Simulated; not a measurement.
A sound run on LaNi (Cmcm), total moment held at 0.7 μB (DFT, PBE, PAW with the program's default frozen-core files, scalar-relativistic):

```yaml
crystal:
  lattice:
    - [1.90498144, -5.45213575, 0.0]
    - [1.90498144, 5.45213575, 0.0]
    - [0.0, 0.0, 4.36346257]
  atoms:
    - { symbol: La, position: [0.86654421, 0.13345579, 0.75] }
    - { symbol: La, position: [0.13345579, 0.86654421, 0.25] }
    - { symbol: Ni, position: [0.57280417, 0.42719583, 0.75], spin: 0.35 }
    - { symbol: Ni, position: [0.42719583, 0.57280417, 0.25], spin: 0.35 }
magnetization:
  spin_polarized: true
  initial_magnetization: 0.7
  spin_locking: { lock_magnetization: hard }
kpoints:
  mp_grid: { grid: [7, 7, 6] }
scf:
  occupations: { method: fermi_dirac, width: 0.08 }
  lower_state_search: "off"
hamiltonian:
  xc: pbe
  pseudopotentials: { kind: paw }
output:
  forces: true
  stress: true
  eigenvalues: true
```

It converged in 13 iterations. Site moments (μB): La1 0.09, La2 0.09, Ni3 0.07, Ni4 0.07. Cell moment 0.70 μB. Pressure 1.34 GPa.

The input is then changed, output keys apart:

```diff
-  mp_grid: { grid: [7, 7, 6] }
+  mp_grid: { grid: [1, 1, 1] }
+  max_iter: 100
```

Q: How does the run end?

A: The calculation finished and met its thresholds. Free energy -24184.5530 eV against -24180.9090 eV, cell moment 0.70 μB, pressure -9.19 GPa. These settings were drawn wide on purpose, so the numbers show their effect and aren't offered as converged values. The fault put in on purpose is one k-point for a small cell; the log may name another complaint first.
```
Warning: output.stress: scf.convergence.dr2_threshold = 1e-7 eV (the SCF's general default) is looser than the 4e-10 eV advised for a printed stress (1e-10 eV for each atom of the cell: 4). What an SCF threshold leaves in a stress goes as its square root, and in the free energy as the threshold itself, and one threshold admits the most on a small cell: of the crystals measured, under no hybrid fun …
Engine: dft
Pseudopotentials: kind: paw
Pseudopotential: La, paw, valence charge 11, recommended cutoff 420 eV (normal), La.paw
Pseudopotential: Ni, paw, valence charge 18, recommended cutoff 420 eV (normal), Ni.paw
Functional definition: PBE
  parameter kappa = 0.804
  parameter beta = 0.06672455060314922
  exchange = pbe_x(kappa = kappa, mu = beta*pi^2/3)
  correlation = pbe_c(beta = beta)
Crystal: 4 atoms, lattice volume = 90.640 Å³
Basis set: ecut = 420 eV, 1779 PW (Γ), exchange–correlation on 80×80×60 points (8 copies of the dense FFT grid, shifted against one another)
Bands: 36, of which v1, the nominal top of the filled ones, is band 29 counted from 1 (28 counted from 0)
Symmetry: 8 space group operations
Space group: Cmcm (ITA 63), of the structure as read, at distance tolerance 4.5e-5 Å
Magnetic group: BNS 63.457 (UNI 555), of the structure as read, at distance tolerance 4.5e-5 Å
k-points: 1
Non-local potential: La, projectors of the file, l = 0: 3, l = 1: 2, l = 2: 2, l = 3: 3
Non-local potential: Ni, projectors of the file, l = 0: 3, l = 1: 2, l = 2: 3, l = 3: 1
PAW form: soft (Blöchl's): semilocal exchange-correlation on the pseudo side does not see the compensation charge
PAW one-centre angular grid: La, 590 points (default); XC on 64 Gauss nodes
[...]
  E_vpaw       = -1209.639503  (= ΣTr[D̂ρ^β])
  E_aug_tail   = 0.001049  (compensation charges beyond the density's cutoff)
  E_ewald      = -6069.264046
  E_smearing   = -0.152735  (= −TS)
  E_closure    = -0.000000  (closes the sum)
  Σ components = -24184.553024   (vs F -24184.553024, Δ=0.00e0)
--- Forces (eV/Å), atoms counted from 1 ---
  atom   1  La    -0.00000000     0.06141944     0.00000000
  atom   2  La     0.00000000    -0.06141944     0.00000000
  atom   3  Ni     0.00000000    -0.38714962     0.00000000
  atom   4  Ni     0.00000000     0.38714962     0.00000000
  max |Σ_I F_I| component: 5.55e-17 eV/Å
--- Stress (GPa, compression-positive) ---
       -8.224823       0.000000       0.000000
        0.000000     -10.870570       0.000000
        0.000000       0.000000      -8.479253
  P = ⅓ Tr σ = -9.1915 GPa (-91.915 kbar)
--- Band table (eV) ---
  k-point 0 ↑: bands = ["-89.6213", "-89.6176", "-50.2550", "-50.2252", "-50.1324", "-50.1281", "-49.7696", "-49.7557", "-18.7982", "-18.5933", "-3.2732", "-2.7857", "-2.1794", "-2.1755", "-2.1447", "-2.0628", "8.1993", "9.8655", "10.4958", "10.6897", "10.7290", "10.8047", "11.4352", "11.5935", "11.9859", "12.0273", "12.0800", "12.0971", "13.9992", "14.1879", "14.6344", "15.1945", "15.2536", "15.4 …
  k-point 0 ↓: bands = ["-89.5095", "-89.5058", "-50.0984", "-50.0683", "-50.0583", "-50.0540", "-49.6765", "-49.6624", "-18.7289", "-18.5291", "-3.1484", "-2.6533", "-2.0850", "-2.0838", "-2.0674", "-2.0048", "8.2805", "9.9237", "10.6161", "10.8190", "10.8454", "10.8598", "11.4904", "11.6423", "12.0532", "12.0818", "12.1661", "12.2213", "14.2450", "14.5259", "14.7609", "15.2735", "15.4477", "15.4 …
```

Timing: of two timed runs behind this (inputs of 4 atoms), the shorter needed 1.1 s of wall time and the longer 20 s, on 2 threads of Arm Neoverse V2. Launch command: `dft run input.yaml --threads 2 --pin off --max-ram 6144MiB --backend cpu --events-out ev --progress --plain --runs-dir out`. The hosts were shared, and the program was a development build.
